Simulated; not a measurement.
**MnSe: equation of state with r2SCAN**

MnSe:

```
Se Mn
1.0
     0.00000    2.91000    2.91000
     2.91000    0.00000    2.91000
     2.91000    2.91000    0.00000
Se Mn
1 1
Direct
  0.75000 0.75000 0.75000
  0.00000 0.00000 0.00000
```

```json
{
 "Program": "unnamed code",
 "Task": "equation of state",
 "Functional": "r2SCAN",
 "Potentials or basis": "built-in PAW",
 "Cutoff": "500 eV",
 "Density cutoff": "2000 eV",
 "k mesh": "8 × 8 × 8",
 "Occupations": "fermi-dirac, width 0.05 eV",
 "Spin": "collinear spin, ferromagnetic start",
 "Starting moments": "[0.0, 4.0] μB"
}
```

* Equilibrium volume: 25.97 Å³/atom
* Bulk modulus: 56 GPa
* Pressure derivative of the bulk modulus: 4.1

Energy against volume, from the lowest point:
| volume (Å³/atom) | energy (meV/atom) |
| --- | --- |
| 23.164 | 63.91 |
| 23.656 | 41.86 |
| 24.149 | 24.96 |
| 24.642 | 12.74 |
| 25.135 | 4.77 |
| 25.628 | 0.65 |
| 26.121 | 0.00 |

All runs of the series together: 100 s on 2 threads of Arm Neoverse V1, with other jobs on the host.

Caveat: the magnetic or orbital state may not be the lowest; the PAW data sets were made with another functional, which shifts forces and pressure a little. Zero-point motion and thermal expansion aren't in these numbers.
